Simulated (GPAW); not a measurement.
Crystal: Cu2O (Cuprite).

```
Cu O
1.0
     4.26000    0.00000    0.00000
     0.00000    4.26000    0.00000
     0.00000    0.00000    4.26000
Cu O
4 2
Direct
  0.75000 0.25000 0.75000
  0.75000 0.75000 0.25000
  0.25000 0.75000 0.75000
  0.25000 0.25000 0.25000
  0.50000 0.50000 0.50000
  0.00000 0.00000 0.00000
```

```yaml
Program: GPAW 26.7.0
Task: relaxation of cell and atoms
Functional: RPBE
Dispersion: D4
Potentials_or_basis: the program's PAW data sets (release 1.2.1) made for this functional
Cutoff: 800 eV
Basis: pw
k_mesh: 6 × 6 × 6
Occupations: fermi-dirac, width 0.05 eV
Spin: no spin polarisation
```

At the start: pressure 2.2 GPa; volume 12.88 Å³/atom.

Task: How do energy, volume and symmetry change on relaxing?

Result: Over 3 steps the energy falls by 2.6 meV/atom and the volume is 13.12 Å³/atom (+1.8 %); space group Pn-3m (No. 224, to 0.05 Å).

The path:
| step | energy change (eV) | largest force (eV/Å) | pressure (GPa) | volume (Å³) |
| --- | --- | --- | --- | --- |
| 1 | 0.0000 | 0.0000 | 2.25 | 77.31 |
| 2 | -0.0018 | 0.0000 | 2.08 | 77.41 |
| 3 | -0.0153 | 0.0000 | 0.04 | 78.69 |

Final structure:
```
Cu O
1.0
     4.28527    0.00000    0.00000
     0.00000    4.28527    0.00000
     0.00000    0.00000    4.28527
Cu O
4 2
Direct
  0.75000 0.25000 0.75000
  0.75000 0.75000 0.25000
  0.25000 0.75000 0.75000
  0.25000 0.25000 0.25000
  0.50000 0.50000 0.50000
  0.00000 0.00000 0.00000
```

Caveat: with these Cu and Au data sets, volumes or pressures lay over 1.5 % or 2 GPa off other programs in two to four cells of ten; the real-space grid changes only in steps as the cell moves.

The RPBE+D4 cell relaxation behind this (6 atoms in its input) took 1.9 min of wall time on one thread of Intel Xeon 6975P-C (Granite Rapids). The host was shared, so the time is rough.
